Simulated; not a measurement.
**LiNbO3, settings compared**

Run with:

```bash
dft run input.yaml --threads 1 --pin off --max-ram 2560MiB --backend cpu --events-out ev --progress --plain --runs-dir out
```

input.yaml:

```yaml
crystal:
  lattice:
    - [5.369245, 0.0, 0.0]
    - [-2.684623, 4.649906, 0.0]
    - [-2.684623, 1.549969, 4.682698]
  atoms:
    - { symbol: Li, position: [0.25, 0.75, 0.75] }
    - { symbol: Li, position: [0.75, 0.25, 0.25] }
    - { symbol: Nb, position: [0.0, 0.0, 0.0] }
    - { symbol: Nb, position: [0.5, 0.5, 0.5] }
    - { symbol: O, position: [0.1431, 0.25, 0.2499] }
    - { symbol: O, position: [0.75, 0.6432, 0.2499] }
    - { symbol: O, position: [0.3568, 0.8569, 0.2499] }
    - { symbol: O, position: [0.8569, 0.75, 0.7501] }
    - { symbol: O, position: [0.25, 0.3568, 0.7501] }
    - { symbol: O, position: [0.6432, 0.1431, 0.7501] }
  symmetry: { tolerance: 0.0003 }
kpoints:
  mp_grid: { grid: [4, 4, 4], shift: [0, 0, 0] }
magnetization:
  spin_polarized: false
scf:
  occupations: { method: fermi_dirac }
hamiltonian:
  pseudopotentials: { kind: paw }
  xc: pbe
basis:
  ecutwfc: 420
output:
  forces: true
  stress: true
  eigenvalues: true
  write_density: true
  write_potential: true
  elf: true
  volumetric_format: npy
```

Origin of the cell: a database entry, scaled a little.

The smearing width isn't typed, so it takes its default of 0.1 eV.

Output of this run (shortened):

```
Warning: the atoms were moved onto the symmetric positions of the space group found under crystal.symmetry.tolerance 3.0e-4 (fractional; no operation is sought that the atoms, as they stand i […]
Pseudopotentials: kind: paw
Pseudopotential: Li, paw, valence charge 3, recommended cutoff 420 eV (normal), Li.paw
Pseudopotential: Nb, paw, valence charge 13, recommended cutoff 420 eV (normal), Nb.paw
Pseudopotential: O, paw, valence charge 6, recommended cutoff 420 eV (normal), O.paw
Functional definition: PBE
  exchange = pbe_x(kappa = kappa, mu = beta*pi^2/3)
  correlation = pbe_c(beta = beta)
Crystal: 10 atoms, lattice volume = 116.911 Å³
Basis set: ecut = 420 eV, 2283 PW (Γ), exchange–correlation on 72×72×80 points (8 copies of the dense FFT grid, shifted against one another)
Bands: 44, of which v1, the nominal top of the filled ones, is band 34 counted from 1 (33 counted from 0)
Symmetry: 12 space group operations
[… 8 lines left out …]
Initial density: superposition of atomic densities (neutral atoms: chi_scale 0, normalization atom), corrected by the library's trained network
Functional: x = pbe(κ = 0.804, μ = 0.219515), c = pbe(β = 0.066725)
SCF iter   1: F=—  HF=-12928.929561 eV  Δρ=1.18e-3  dr2=7.19e-4
SCF iter   2: F=—  HF=-12928.930475 eV  Δρ=6.60e-4  dr2=2.38e-4
SCF iter   3: F=—  HF=-12928.930894 eV  Δρ=2.32e-4  dr2=4.31e-5
SCF iter   4: F=—  HF=-12928.930920 eV  Δρ=8.00e-5  dr2=9.39e-6
SCF iter   5: F=—  HF=-12928.930923 eV  Δρ=3.86e-5  dr2=2.52e-6
SCF iter   6: F=—  HF=-12928.930923 eV  Δρ=1.94e-5  dr2=6.48e-7
SCF iter   7: F=-12928.930923 eV  HF=-12928.930923 eV  Δρ=6.12e-6  dr2=6.54e-8
SCF 1 converged in 7 iterations: F = -12928.930923 eV  dr2 = 6.54e-8
SCF converged after 7 iterations
Free energy (F): -12928.930923 eV
Harris-Foulkes:  -12928.930923 eV  (|F-HF|=4.58e-8)
Internal energy: -12928.930909 eV  (E = F + TS)
E sigma→0 (E₀):  -12928.930916 eV
Entropy (-TS):   -0.000014 eV (-0.001 meV/atom)
Fermi energy:    7.535214 eV
--- Per-component energies (eV) ---
  E_band       = -597.904109
  E_kinetic    = 1869.982250
  E_local      = -4550.344020  (includes V_loc(G=0)·N_el)
  E_nonlocal   = 447.372573
  E_hartree    = 1549.431453
  E_xc         = -813.688923
  E_vxc        = -1015.893556  (∫ρ·V_xc dr)
  E_paw        = -7131.747003  (= ΣΔE_a)
  E_vpaw       = -447.904919  (= ΣTr[D̂ρ^β])
  E_aug_tail   = 0.014741  (compensation charges beyond the density's cutoff)
  E_ewald      = -4299.951980
  E_smearing   = -0.000014  (= −TS)
  Σ components = -12928.930923   (vs F -12928.930923, Δ=0.00e0)
--- Forces (eV/Å), atoms counted from 1 ---
  atom   1  Li    -0.000000     0.000000     0.000000
  atom   2  Li     0.000000    -0.000000    -0.000000
  atom   3  Nb    -0.000000    -0.000000    -0.000000
[… 2 lines left out …]
  atom   6  O     -0.034524     0.059797    -0.000000
  atom   7  O     -0.034524    -0.059797     0.000000
  atom   8  O     -0.069048    -0.000000    -0.000000
  atom   9  O      0.034524    -0.059797     0.000000
  atom  10  O      0.034524     0.059797    -0.000000
  max |Σ_I F_I| component: 1.39e-17 eV/Å
--- Stress (GPa, compression-positive) ---
       -9.645568       0.000000      -0.000000
        0.000000      -9.645568       0.000000
       -0.000000       0.000000      -9.098231
  P = ⅓ Tr σ = -9.4631 GPa (-94.631 kbar)
```

The same input was run again with these changes:

1. `total_charge` default → -1; `basis.ecutwfc` 420 → "14.7 Ry"
2. `scf.initial_density.chi_scale` default → 0.1; `basis.ecutrho_ratio` default → 12
3. `basis.ecutrho_ratio` default → 12
4. `basis.ecutwfc` 420 → "520 ev"; `scf.max_iter` default → 75

| run | end | SCF iterations | P (GPa) | max force component (eV/Å) | moment (μB) | ΔE(σ→0) (meV/atom) |
| --- | --- | --- | --- | --- | --- | --- |
| base | converged | 7 | -9.46 | 0.069 | – | 0 |
| 1 | converged | 9 | – | 0.532 | – | – |
| 2 | converged | 9 | -9.46 | 0.069 | – | 0.00 |
| 3 | converged | 7 | -9.46 | 0.069 | – | 0.00 |
| 4 | input refused | 0 | – | – | – | – |

Energies are compared only where functional, datasets, charge and starting cell are the same.

Not properties of the system: run 1 (too coarse or loose: `basis.ecutwfc` = "14.7 Ry").

Run 1: charged cell with a uniform background, whose pressure depends on convention; no moments, though an odd count or open d shells may carry them; the cutoff lies below the datasets' advice; the k mesh is coarse if the cell is a metal.

The base run took 3 s on 1 thread of AMD EPYC 9R14 (Zen 4), on a shared host, peak memory 0.45 GiB, from the program's own first density.
